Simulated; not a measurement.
Input and steps of a relaxation of cell and atoms on a 10-atom cell of SrZrO3 (I4/mcm) from a materials database (a plane-wave code, PBE). The input holds the cell as the database lists it.

```yaml
crystal:
  lattice:
    - [-2.8848365775, 2.8848365775, 4.184288115]
    - [2.8848365775, -2.8848365775, 4.184288115]
    - [2.8848365775, 2.8848365775, -4.184288115]
  atoms:
    - { symbol: Sr, position: [0.75, 0.25, 0.5] }
    - { symbol: Sr, position: [0.25, 0.75, 0.5] }
    - { symbol: Zr, position: [0.0, 0.0, 0.0] }
    - { symbol: Zr, position: [0.5, 0.5, 0.0] }
    - { symbol: O, position: [0.19176805, 0.69176805, 0.8835361] }
    - { symbol: O, position: [0.69176805, 0.80823195, 0.5] }
    - { symbol: O, position: [0.30823195, 0.19176805, 0.5] }
    - { symbol: O, position: [0.80823195, 0.30823195, 0.1164639] }
    - { symbol: O, position: [0.25, 0.25, 0.0] }
    - { symbol: O, position: [0.75, 0.75, 0.0] }
kpoints:
  mp_grid: { grid: [6, 6, 6] }
hamiltonian:
  xc: pbe
scf:
  occupations: { method: fermi_dirac, width: 0.02 }
relax:
  f_tol: 0.005
  cell: {}
```

The trajectory has 8 recorded frames, each with fractional positions and then forces in eV/Å along x, y and z. Some frames, the last among them, repeat a geometry solved again on a basis re-selected at its cell; pressure is positive in compression.

Step 1: energy 0.0 meV/atom from step 1, largest force component 0.033 eV/Å, pressure +2.67 GPa; a = 5.844 Å, b = 5.844 Å, c = 5.844 Å, α = 120.84°, β = 120.84°, γ = 88.55°
```
Sr 0.7500 0.2500 0.5000     0.000   0.000   0.000
Sr 0.2500 0.7500 0.5000     0.000   0.000   0.000
Zr 0.0000 0.0000 0.0000     0.000   0.000   0.000
Zr 0.5000 0.5000 0.0000     0.000   0.000   0.000
O  0.1918 0.6918 0.8835    -0.033  -0.033   0.000
O  0.6918 0.8082 0.5000     0.033  -0.033   0.000
O  0.3082 0.1918 0.5000    -0.033   0.033   0.000
O  0.8082 0.3082 0.1165     0.033   0.033   0.000
O  0.2500 0.2500 0.0000     0.000   0.000   0.000
O  0.7500 0.7500 0.0000     0.000   0.000   0.000
```

Step 2: energy -0.4 meV/atom from step 1, largest force component 0.001 eV/Å, pressure -1.20 GPa; a = 5.888 Å, b = 5.888 Å, c = 5.888 Å, α = 120.73°, β = 120.73°, γ = 88.73°
```
Sr 0.7500 0.2500 0.5000     0.000   0.000   0.000
Sr 0.2500 0.7500 0.5000     0.000   0.000   0.000
Zr 0.0000 0.0000 0.0000     0.000   0.000   0.000
Zr 0.5000 0.5000 0.0000     0.000   0.000   0.000
O  0.1930 0.6930 0.8860    -0.001  -0.001   0.000
O  0.6930 0.8070 0.5000     0.001  -0.001   0.000
O  0.3070 0.1930 0.5000    -0.001   0.001   0.000
O  0.8070 0.3070 0.1140     0.001   0.001   0.000
O  0.2500 0.2500 0.0000     0.000   0.000   0.000
O  0.7500 0.7500 0.0000     0.000   0.000   0.000
```

Task: Estimate where the relaxation ends.

Result:
Step 3: energy -1.2 meV/atom from step 1, largest force component 0.005 eV/Å, pressure -0.03 GPa; a = 5.874 Å, b = 5.874 Å, c = 5.874 Å, α = 120.75°, β = 120.75°, γ = 88.71°
```
Sr 0.7500 0.2500 0.5000     0.000   0.000   0.000
Sr 0.2500 0.7500 0.5000     0.000   0.000   0.000
Zr 0.0000 0.0000 0.0000     0.000   0.000   0.000
Zr 0.5000 0.5000 0.0000     0.000   0.000   0.000
O  0.1924 0.6924 0.8848    -0.005  -0.005   0.000
O  0.6924 0.8076 0.5000     0.005  -0.005   0.000
O  0.3076 0.1924 0.5000    -0.005   0.005   0.000
O  0.8076 0.3076 0.1152     0.005   0.005   0.000
O  0.2500 0.2500 0.0000     0.000   0.000   0.000
O  0.7500 0.7500 0.0000     0.000   0.000   0.000
```

Step 4: energy -1.2 meV/atom from step 1, largest force component 0.002 eV/Å, pressure +0.01 GPa; a = 5.873 Å, b = 5.873 Å, c = 5.873 Å, α = 120.74°, β = 120.74°, γ = 88.72°
```
Sr 0.7500 0.2500 0.5000     0.000   0.000   0.000
Sr 0.2500 0.7500 0.5000     0.000   0.000   0.000
Zr 0.0000 0.0000 0.0000     0.000   0.000   0.000
Zr 0.5000 0.5000 0.0000     0.000   0.000   0.000
O  0.1923 0.6923 0.8846    -0.002  -0.002   0.000
O  0.6923 0.8077 0.5000     0.002  -0.002   0.000
O  0.3077 0.1923 0.5000    -0.002   0.002   0.000
O  0.8077 0.3077 0.1154     0.002   0.002   0.000
O  0.2500 0.2500 0.0000     0.000   0.000   0.000
O  0.7500 0.7500 0.0000     0.000   0.000   0.000
```

Step 5: energy -1.2 meV/atom from step 1, largest force component 0.001 eV/Å, pressure 0.00 GPa; a = 5.872 Å, b = 5.872 Å, c = 5.872 Å, α = 120.73°, β = 120.73°, γ = 88.75°
```
Sr 0.7500 0.2500 0.5000     0.000   0.000   0.000
Sr 0.2500 0.7500 0.5000     0.000   0.000   0.000
Zr 0.0000 0.0000 0.0000     0.000   0.000   0.000
Zr 0.5000 0.5000 0.0000     0.000   0.000   0.000
O  0.1923 0.6923 0.8845    -0.001  -0.001   0.000
O  0.6923 0.8077 0.5000     0.001  -0.001   0.000
O  0.3077 0.1923 0.5000    -0.001   0.001   0.000
O  0.8077 0.3077 0.1155     0.001   0.001   0.000
O  0.2500 0.2500 0.0000     0.000   0.000   0.000
O  0.7500 0.7500 0.0000     0.000   0.000   0.000
```

Step 6: energy -2.0 meV/atom from step 1, largest force component 0.001 eV/Å, pressure +0.10 GPa; a = 5.872 Å, b = 5.872 Å, c = 5.872 Å, α = 120.73°, β = 120.73°, γ = 88.75°
```
Sr 0.7500 0.2500 0.5000     0.000   0.000   0.000
Sr 0.2500 0.7500 0.5000     0.000   0.000   0.000
Zr 0.0000 0.0000 0.0000     0.000   0.000   0.000
Zr 0.5000 0.5000 0.0000     0.000   0.000   0.000
O  0.1923 0.6923 0.8845    -0.001  -0.001   0.000
O  0.6923 0.8077 0.5000     0.001  -0.001   0.000
O  0.3077 0.1923 0.5000    -0.001   0.001   0.000
O  0.8077 0.3077 0.1155     0.001   0.001   0.000
O  0.2500 0.2500 0.0000     0.000   0.000   0.000
O  0.7500 0.7500 0.0000     0.000   0.000   0.000
```

Step 7: energy -1.9 meV/atom from step 1, largest force component 0.000 eV/Å, pressure 0.00 GPa; a = 5.874 Å, b = 5.874 Å, c = 5.874 Å, α = 120.72°, β = 120.72°, γ = 88.75°
```
Sr 0.7500 0.2500 0.5000     0.000   0.000   0.000
Sr 0.2500 0.7500 0.5000     0.000   0.000   0.000
Zr 0.0000 0.0000 0.0000     0.000   0.000   0.000
Zr 0.5000 0.5000 0.0000     0.000   0.000   0.000
O  0.1923 0.6923 0.8846     0.000   0.000   0.000
O  0.6923 0.8077 0.5000     0.000   0.000   0.000
O  0.3077 0.1923 0.5000     0.000   0.000   0.000
O  0.8077 0.3077 0.1154     0.000   0.000   0.000
O  0.2500 0.2500 0.0000     0.000   0.000   0.000
O  0.7500 0.7500 0.0000     0.000   0.000   0.000
```

Step 8: energy -2.0 meV/atom from step 1, largest force component 0.000 eV/Å, pressure 0.00 GPa; a = 5.874 Å, b = 5.874 Å, c = 5.874 Å, α = 120.72°, β = 120.72°, γ = 88.75°
```
Sr 0.7500 0.2500 0.5000     0.000   0.000   0.000
Sr 0.2500 0.7500 0.5000     0.000   0.000   0.000
Zr 0.0000 0.0000 0.0000     0.000   0.000   0.000
Zr 0.5000 0.5000 0.0000     0.000   0.000   0.000
O  0.1923 0.6923 0.8846     0.000   0.000   0.000
O  0.6923 0.8077 0.5000     0.000   0.000   0.000
O  0.3077 0.1923 0.5000     0.000   0.000   0.000
O  0.8077 0.3077 0.1154     0.000   0.000   0.000
O  0.2500 0.2500 0.0000     0.000   0.000   0.000
O  0.7500 0.7500 0.0000     0.000   0.000   0.000
```

The walk took 6 steps, besides SCFs solved again on a fresh basis, and changed the volume by +1.7 %. The last SCF, on a fresh basis, lies 2.0 meV an atom below the first. At the end: it is tetragonal, I4/mcm (No. 140); conventional cell a = 5.809 Å, c = 8.397 Å, 14.17 Å³ an atom. Sr has 8 O at 2.63–2.90 Å; Zr has 6 O at 2.10–2.11 Å; O has 2 Zr at 2.11 Å and 2 Sr at 2.63 Å; O has 2 Zr at 2.10 Å and 4 Sr at 2.90 Å.

Command: `dft run input.yaml --threads 4 --pin off --max-ram 6451MiB --backend cpu --events-out ev --progress --plain --runs-dir out`. It took 11 s on 4 threads of Intel(R) Xeon(R) 6975P-C (Granite Rapids), with other jobs on the host, load about 0.3 per core; peak host memory 0.66 GiB.

The values are computed, spin-unpolarised, and not measurements.
